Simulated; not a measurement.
**NbRu3: band structure with PBEsol**

Crystal: NbRu3.

```
Ru Nb
1.0
     3.88511    0.00000    0.00000
     0.00000    3.88511    0.00000
     0.00000    0.00000    3.88511
Ru Nb
3 1
Direct
  0.50000 0.00000 0.50000
  0.50000 0.50000 0.00000
  0.00000 0.50000 0.50000
  0.00000 0.00000 0.00000
```

The cell comes from a database or a generator and needn't be the stable form of this composition.

```
Program                             : unnamed code
Task                                : band structure
Functional                          : PBEsol
Potentials or basis                 : built-in PAW
Cutoff                              : 420 eV (not typed: the program's choice for these potentials)
k mesh                              : 7 × 7 × 7
Occupations                         : fermi-dirac, width 0.05 eV
Spin                                : no spin polarisation
Path                                : [["G", "X", "M", "G", "R", "X"], ["M", "R"]]
Points for each segment of the path : 14
```

| Item | Value |
| --- | --- |
| Pressure | -7.3 GPa |
| Band gap on the k mesh | none (metal or under the smearing width) |

Levels at the corners of the path, in eV from the Fermi level:
```tsv
point	band 28	band 29	band 30	band 31	band 32	band 33	band 34	band 35
Γ	0.43	1.74	2.24	2.24	2.24	3.58	3.58	3.88
X	-0.81	-0.44	-0.44	-0.35	0.83	1.07	1.07	1.83
M	-1.80	-0.99	-0.96	-0.96	-0.12	-0.04	1.56	1.66
Γ	0.43	1.74	2.24	2.24	2.24	3.58	3.58	3.88
R	-1.48	0.91	1.54	1.54	1.54	1.78	1.78	1.78
X	-0.81	-0.44	-0.44	-0.35	0.83	1.07	1.07	1.83
M	-1.80	-0.99	-0.96	-0.96	-0.12	-0.04	1.56	1.66
R	-1.48	0.91	1.54	1.54	1.54	1.78	1.78	1.78
```

It took 6.1 s on 2 threads of Arm Neoverse V2 (shared host), peak memory 0.38 GiB.

Caveat: the PAW data sets come from PBE, with cores solved anew for the run's functional, which leaves a small shift of forces and pressure.
